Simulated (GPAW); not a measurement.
Wanted: an ASE script for a GPAW 26.7.0 run.

```
Task                : equation of state
Functional          : revPBE
Dispersion          : D3
Potentials or basis : the program's PAW data sets (release 1.2.1) made for this functional
Cutoff              : 800 eV
Basis               : pw
k mesh              : 11 × 11 × 11
Occupations         : fermi-dirac, width 0.05 eV
Spin                : no spin polarisation
Maxiter             : 150
Eos scales          : [0.94, 0.96, 0.98, 1.0, 1.02, 1.04, 1.06]
```

LiF (Griceite):

```
F Li
1.0
     0.00000    2.01400    2.01400
     2.01400    0.00000    2.01400
     2.01400    2.01400    0.00000
F Li
1 1
Direct
  0.50000 0.50000 0.50000
  0.00000 0.00000 0.00000
```

These files were run (other wordings do the same):

run.py

```python
from ase import Atoms
from ase.calculators.mixing import SumCalculator
from ase.eos import EquationOfState
from ase.io import Trajectory
from ase.units import GPa
from dftd3.ase import DFTD3
from gpaw import GPAW, PW

atoms = Atoms(['F', 'Li'],
              cell=[[0.0, 2.014, 2.014],
                    [2.014, 0.0, 2.014],
                    [2.014, 2.014, 0.0]],
              scaled_positions=[[0.5, 0.5, 0.5],
                                [0.0, 0.0, 0.0]],
              pbc=True)

traj = Trajectory('eos.traj', 'w')
volumes, energies = [], []
for x in [0.94, 0.96, 0.98, 1.0, 1.02, 1.04, 1.06]:
    a = atoms.copy()
    a.set_cell(atoms.cell * x**(1 / 3), scale_atoms=True)
    calc = GPAW(mode=PW(800),
                xc='revPBE',
                kpts={'size': (11, 11, 11), 'gamma': True},
                occupations={'name': 'fermi-dirac', 'width': 0.05},
                nbands=11,
                convergence={'density': 1e-05, 'energy': 1e-05},
                maxiter=150,
                txt=f'eos-{x:.2f}.txt')
    a.calc = SumCalculator([calc, DFTD3(method='revpbe', damping='d3zero')])
    energies.append(a.get_potential_energy())
    volumes.append(a.get_volume())
    p = -a.get_stress()[:3].mean() / GPa
    calc.write(f'eos-{x:.2f}.gpw')
    traj.write(a)
    print(f'{x:.2f} {volumes[-1]:10.4f} A^3 {energies[-1]:14.6f} eV {p:9.3f} GPa', flush=True)

v0, e0, B = EquationOfState(volumes, energies, eos='birchmurnaghan').fit()
print(f'V0 = {v0:.4f} A^3, E0 = {e0:.6f} eV, B0 = {B / GPa:.2f} GPa')
```

Potentials or basis: the program's PAW data sets (release 1.2.1) made for this functional, pw.

Run with:

```bash
$ OMP_NUM_THREADS=1 python run.py
```

It gave:

* Equilibrium volume: 8.34 Å³/atom (rough: see the caveat)
* Bulk modulus: 67 GPa (rough)

Caveat: the data sets keep Ga 3d, Li 1s and Be 1s frozen, and some such compounds lay over 1.5 % in volume off other programs.

Wall time 83 s on 1 thread of AMD EPYC 7R43 64-Core Processor (Zen 3), on a shared host, peak memory 0.21 GiB.
